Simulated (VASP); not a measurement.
# VH2: equation of state with PBE

Crystal: VH2.

```
V H
1.0
     0.00000    2.13550    2.13550
     2.13550    0.00000    2.13550
     2.13550    2.13550    0.00000
V H
1 2
Direct
  0.00000 0.00000 0.00000
  0.75000 0.75000 0.75000
  0.25000 0.25000 0.25000
```

```json
{
 "Program": "VASP 6.6.1",
 "Task": "equation of state",
 "Functional": "PBE",
 "Potentials or basis": "VASP PAW PBE potentials, release 64 (V_sv, H)",
 "Cutoff": "520 eV",
 "k mesh": "11 × 11 × 11",
 "Occupations": "fermi-dirac, width 0.05 eV",
 "Spin": "collinear spin, ferromagnetic start",
 "Starting moments": "[2.0, 0.0, 0.0] μB",
 "Further INCAR settings": "ALGO = Normal; EDIFF = 1e-07; NBANDS = 18"
}
```

- Equilibrium volume: 6.23 Å³/atom
- Bulk modulus: 175 GPa
- Pressure derivative of the bulk modulus: 4.0

Energy against volume, from the lowest point:
| volume (Å³/atom) | energy (meV/atom) |
| --- | --- |
| 6.103 | 1.50 |
| 6.233 | 0.00 |
| 6.363 | 1.44 |
| 6.492 | 5.55 |
| 6.622 | 12.04 |
| 6.752 | 20.70 |
| 6.882 | 31.30 |

All runs of the series together: 3.6 min on 1 thread of Intel(R) Xeon(R) Platinum 8559C (Emerald Rapids), with other jobs on the host.
